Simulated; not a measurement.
Computed with an electronic-structure code, DFT PBE, scalar-relativistic, plane waves, PAW. All cells share a 420 eV cutoff and Γ-centred k meshes spaced about 0.3 Å⁻¹ or finer (0.25 for metals, 2π included). No spin polarisation in the final relaxations.

All energies are static (0 K, no zero-point motion). All come from trial cells, and lower structures may exist.

**Question.** Order these relaxed structures of BaNaH₃Pd by energy, lowest first, with the energy over the lowest of them.
1. Space group Pmmn (No. 59), orthorhombic, a = 4.347 Å, b = 5.607 Å, c = 8.321 Å. Na has 2 H at 2.31 Å, 2 Pd at 2.87 Å, 5 H at 3.22–3.32 Å, 2 Pd at 3.55 Å, 4 Na at 3.56 Å and 4 Ba at 3.90–4.06 Å; around Ba lie 8 H at 2.75–2.83 Å, 1 Pd at 3.21 Å, 4 Pd at 3.71 Å, 2 H at 3.77 Å and 4 Na at 3.90–4.06 Å; H on a site of symmetry m has 1 Pd at 1.67 Å, 1 H at 2.29 Å, 1 Na at 2.31 Å, 2 Ba at 2.75 Å, 4 H at 3.18–3.32 Å and 2 Na at 3.22 Å; around Pd lie 2 H at 1.67 Å, 2 H at 2.61 Å, 2 Na at 2.87 Å, 1 Ba at 3.21 Å, 2 Na at 3.55 Å and 4 Ba at 3.71 Å; 1 more site not described.
2. Space group Cmcm (No. 63), orthorhombic, a = 3.810 Å, b = 11.565 Å, c = 9.115 Å. Na has 2 H at 2.28 Å, 4 H at 2.73 Å, 4 Pd at 3.05 Å, 2 Na at 3.81 Å and 6 Ba at 3.92–3.94 Å; Ba has 4 H at 2.79 Å, 5 H at 3.13–3.26 Å, 3 Pd at 3.15–3.27 Å, 2 Ba at 3.81 Å and 6 Na at 3.92–3.94 Å; H on a site of symmetry m has 1 Pd at 1.82 Å, 2 Na at 2.73 Å, 2 Ba at 2.79 Å, 3 H at 2.92–2.94 Å and 1 Ba at 3.20 Å; Pd has 2 H at 1.82 Å, 2 H at 2.00 Å, 4 Na at 3.05 Å and 3 Ba at 3.15–3.27 Å; 1 more site not described.
3. Space group P4mm (No. 99), tetragonal, a = 4.063 Å, c = 5.975 Å. Na is surrounded by 4 H at 2.15 Å, 1 H at 2.31 Å, 4 Pd at 2.94 Å, 1 H at 3.67 Å and 4 Ba at 3.84 Å; Ba has 1 Pd at 2.82 Å, 4 H at 2.88 Å, 1 Pd at 3.16 Å, 4 H at 3.39 Å, 4 H at 3.84 Å and 4 Na at 3.84 Å; around H on a site of symmetry 2mm lie 2 Pd at 2.03 Å, 2 Na at 2.15 Å, 4 H at 2.87 Å and 2 Ba at 3.39 Å; around Pd lie 4 H at 2.03 Å, 1 Ba at 2.82 Å, 4 Na at 2.94 Å and 1 Ba at 3.16 Å; 1 more site not described.

**Answer.** 1 (0 meV/atom), 2 (40 meV/atom), 3 (148 meV/atom). Forms: 1 Pmmn; 2 Cmcm; 3 P4mm. Counting H atoms around Ba, Na and Pd (those within 1.25 times the shortest such distance or 1.15 times the sum of covalent radii, 1.27 where that leaves under three; a plus sign parts nearer from farther groups): cell 1 has Ba 8, Na 2, Pd 2; cell 2 has Ba 4+5, Na 2+4, Pd 2+2; cell 3 has Ba 4+4, Na 5, Pd 4.

With hydrogen, zero-point motion can shift such differences by 10 meV/atom or more. With atoms moved at random, Pmmn and Cmcm went lower on a coarse mesh, which no converged run confirmed. Without a clear test, and held by symmetry: P4mm. A measured cell (COD), relaxed alike (P6_3/mmc), lies 72 meV/atom below the lowest cell that the search refined. Some structure types and database cells were kept out of the candidates from the start, so a known form may be missing.

Cost: 7 of the runs behind this (inputs of 6 to 12 atoms; 1 unconverged or failed) lasted 34 s to 5.5 min of wall time each (median 1.9 min), on one thread of Intel Xeon Platinum 8488C (Sapphire Rapids). Launch command: `dft run input.yaml --threads 1 --pin off --max-ram 2560MiB --backend cpu --events-out ev --progress --plain --runs-dir out`. The hosts were shared, and the program was a development build.
